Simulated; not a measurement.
How settings move the results for NiH

```
Ni H
1.0
     0.00000    1.83867    1.83867
     1.83867    0.00000    1.83867
     1.83867    1.83867    0.00000
Ni H
1 1
Direct
  0.00000 0.00000 0.00000
  0.50000 0.50000 0.50000
```

Atoms are numbered in the order listed.

Structure from Materials Project entry mp-24719 (possibly hypothetical), not relaxed further.

Spin polarisation is left out, and whether a magnetic state lies lower isn't shown here.

Computed with DFT, LDA, all-electron LAPW, scalar-relativistic.

Sampling and basis: a Γ-centred 15×15×15 k mesh, Fermi–Dirac smearing of 0.05 eV, basis error target 0.5 meV/atom, no spin polarisation. One setting is then changed at a time.

```tsv
k mesh	free energy less the base's (meV/atom)	P (GPa)	cutoff chosen (eV)
15×15×15 (base)	0.0	-7.76	353
4×4×4	78.5	-4.38	353
8×8×8	0.1	-7.61	353
11×11×11	1.1	-7.79	353
21×21×21	-0.7	-7.80	353
```

Cost: 5 timed runs behind this (inputs of 2 atoms) needed 1.7 to 24 s of wall time each (median 5.3 s), on one thread of Arm Neoverse V1 (where recorded). Some hosts were shared, and the program was a development build.
